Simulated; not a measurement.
ZrO2:

```
CELL_PARAMETERS angstrom
3.59928 0.00000 0.00000
1.79964 3.11706 0.00000
1.79964 1.03902 2.93880
ATOMIC_POSITIONS crystal
Zr 0.00000 0.00000 0.00000
O 0.75000 0.75000 0.75000
O 0.25000 0.25000 0.25000
```

Measurements of this composition are mostly on another form, of space group No. 14.

The cell isn't the ideal one: the cell as VASP's run set it.

Base run:

```yaml
Program: unnamed code
Functional: RPBE
Potentials_or_basis: all-electron LAPW, scalar-relativistic
Cutoff: 290 eV (chosen from the basis error)
Basis_error_allowed: 0.002 eV/atom
k_mesh: 9 × 9 × 9
Occupations: gaussian, width 0.05 eV
Spin: no spin polarisation
```

Its results: band gap on the k mesh 3.45 eV, indirect (least direct gap 3.93 eV); pressure 8.3 GPa.

Task: The run is repeated on the same cell with these changes: functional from RPBE to PBE; occupations from gaussian, width 0.05 eV to gaussian, width 0.1 eV. What comes out?

Result: Band gap on the k mesh 3.41 eV, indirect (least direct gap 3.89 eV); pressure 3.7 GPa.

Caveats: an odd mesh through Γ misses points on the zone boundary, where band edges often lie.

Wall-clock times with 3 atoms in the input: PBE single point, 5.2 s; RPBE single point, 5.2 s. They ran on 2 threads of Arm Neoverse V2. Each time covers all that its run computed. The hosts were shared, so the times are rough. The unnamed code was a development build.
